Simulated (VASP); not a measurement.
Set up this calculation in VASP 6.6.1, as the native input.

```
Task                   : band structure
Functional             : PBEsol
Potentials or basis    : VASP PAW PBE potentials, release 64 (Ga_d, As)
Cutoff                 : 520 eV
k mesh                 : 12 × 12 × 5
Occupations            : gaussian, width 0.03 eV
Spin                   : no spin polarisation
Further INCAR settings : ALGO = Fast; EDIFF = 1e-06; NBANDS = 26
```

The structure of GaAs lies in POSCAR:

```
GaAs                                    
1.0
    3.9903178738      0.0000000000      0.0000000000
   -1.9951589369      3.4557166545      0.0000000000
    0.0000000000      0.0000000000      6.5784331277
  Ga              As            
     2     2
Direct
     0.3333333300000021    0.6666666699999979    0.0000184697503087
     0.6666666699999979    0.3333333300000021    0.5000184697503016
     0.3333333300000021    0.6666666699999979    0.3739815302497007
     0.6666666699999979    0.3333333300000021    0.8739815302496936
```

Measurements of this composition are mostly on another form, of space group No. 216.

The input as run:

INCAR

```
PREC = Accurate
ENCUT = 520
EDIFF = 1E-6
ISMEAR = 0
SIGMA = 0.03
LREAL = False
LASPH = True
NELM = 80
ALGO = Fast
ISIF = 2
LWAVE = False
LCHARG = False
GGA = PS
NBANDS = 26
ICORELEVEL = 1
```

KPOINTS

```
Automatic mesh
0
Gamma
  12 12 5
```

KPOINTS_OPT

```
explicit points
141
Reciprocal
 0.0000000000  0.0000000000  0.0000000000 1
 0.0357142857  0.0000000000  0.0000000000 1
 0.0714285714  0.0000000000  0.0000000000 1
 0.1071428571  0.0000000000  0.0000000000 1
 0.1428571429  0.0000000000  0.0000000000 1
 0.1785714286  0.0000000000  0.0000000000 1
[... 133 lines left out ...]
 0.5000000000  0.0000000000  0.5000000000 1
 0.5000000000  0.0000000000  0.0000000000 1
```

Potentials or basis: VASP PAW PBE potentials, release 64 (Ga_d, As).

Command:

```console
$ cat potpaw_PBE.64/Ga_d/POTCAR potpaw_PBE.64/As/POTCAR > POTCAR
$ mpirun -np 1 vasp_std > vasp.out
```

Results of the run:

| Quantity | Value |
| --- | --- |
| Pressure | 0.1 GPa |
| Band gap on the k mesh | 0.43 eV, direct |
| Band gap along the path | 0.43 eV, direct |

Caveat: the PAW data sets were made with another functional, which shifts forces and pressure a little.

Run time: 4.9 min on 1 thread of Intel(R) Xeon(R) Platinum 8259CL CPU @ 2.50GHz (Skylake/Cascade Lake) (shared host), peak memory 0.34 GiB.
